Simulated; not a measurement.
Energy landscape near a SiGe structure

All numbers below come from DFT PBEsol, scalar-relativistic, plane waves, PAW.

Plane waves to 420 eV, a k mesh through Γ of 12×12×6 on the computed 4-atom cell and Gaussian smearing (0.05 eV); no spin polarisation.

Reference cell:

```yaml
crystal:
  lattice:
    - [3.90445, 0.00000, 0.00000]
    - [-1.95223, 3.38135, 0.00000]
    - [0.00000, 0.00000, 6.45078]
  atoms:
    - { symbol: Si, position: [0.66667, 0.33333, 0.87461] }
    - { symbol: Si, position: [0.33333, 0.66667, 0.37461] }
    - { symbol: Ge, position: [0.66667, 0.33333, 0.50039] }
    - { symbol: Ge, position: [0.33333, 0.66667, 0.00039] }
```

Each variant moves atoms of this cell by the vectors given, if any (Å), and then applies a symmetric strain (tensor components, Cartesian axes). The reference cell isn't relaxed at this level. Energies are per atom at zero smearing, counted from the lowest variant. Pressure is positive in compression.

1. strain (xx yy zz yz xz xy, %) -4.18 5.94 -1.94 1.83 -0.61 1.67; moves: Si1 (0.225, 0.201, -0.035); Si2 (-0.277, 0.013, -0.064); Ge3 (-0.081, -0.009, -0.004); Ge4 (0.133, -0.204, 0.103)
2. no strain; moves: Si2 (0.000, 0.000, 0.045)
3. strain (xx yy zz yz xz xy, %) -2.56 -2.56 0.44 0.00 0.00 0.00; moves: Si1 (0.000, 0.000, 0.030); Si2 (0.000, 0.000, 0.030); Ge3 (0.000, 0.000, -0.030); Ge4 (0.000, 0.000, -0.030)
4. strain (xx yy zz yz xz xy, %) 1.23 1.23 7.23 0.00 0.00 0.00; moves: Si1 (0.000, 0.000, -0.023); Si2 (0.000, 0.000, 0.049); Ge3 (0.000, 0.000, -0.026)
5. strain (xx yy zz yz xz xy, %) -0.20 -0.20 2.80 0.00 0.00 0.00; moves: Si1 (0.000, 0.000, 0.150); Si2 (0.000, 0.000, 0.150); Ge3 (0.000, 0.000, -0.150); Ge4 (0.000, 0.000, -0.150)
6. strain (xx yy zz yz xz xy, %) -1.21 -1.21 0.29 0.00 0.00 0.00; moves: Si1 (0.000, 0.000, -0.042); Si2 (0.000, 0.000, -0.212); Ge3 (0.000, 0.000, 0.201); Ge4 (0.000, 0.000, 0.053)

```json
{"variant": "1", "ΔE (meV/atom)": "306.5", "P (GPa)": "3.99", "largest force (eV/Å)": "2.69", "gap on mesh (eV)": "0", "space group": "P1"}
{"variant": "2", "ΔE (meV/atom)": "0.0", "P (GPa)": "-0.18", "largest force (eV/Å)": "0.58", "gap on mesh (eV)": "0.38", "space group": "P3m1"}
{"variant": "3", "ΔE (meV/atom)": "37.6", "P (GPa)": "4.61", "largest force (eV/Å)": "1.02", "gap on mesh (eV)": "0.39", "space group": "P6_3mc"}
{"variant": "4", "ΔE (meV/atom)": "76.6", "P (GPa)": "-5.73", "largest force (eV/Å)": "0.86", "gap on mesh (eV)": "0.23", "space group": "P3m1"}
{"variant": "5", "ΔE (meV/atom)": "216.0", "P (GPa)": "1.04", "largest force (eV/Å)": "1.98", "gap on mesh (eV)": "0", "space group": "P6_3mc"}
{"variant": "6", "ΔE (meV/atom)": "261.8", "P (GPa)": "3.54", "largest force (eV/Å)": "5.20", "gap on mesh (eV)": "0", "space group": "P3m1"}
```

Time and hardware: 6 timed runs behind this (PBEsol single point; inputs of 4 atoms) needed 21 s to 2.2 min of wall time each (median 29 s), on one thread (processor not recorded). Launch command: `dft run input.yaml --threads 1 --pin off --max-ram 1331MiB --backend cpu --events-out ev --progress --plain --runs-dir out`. The program was a development build.
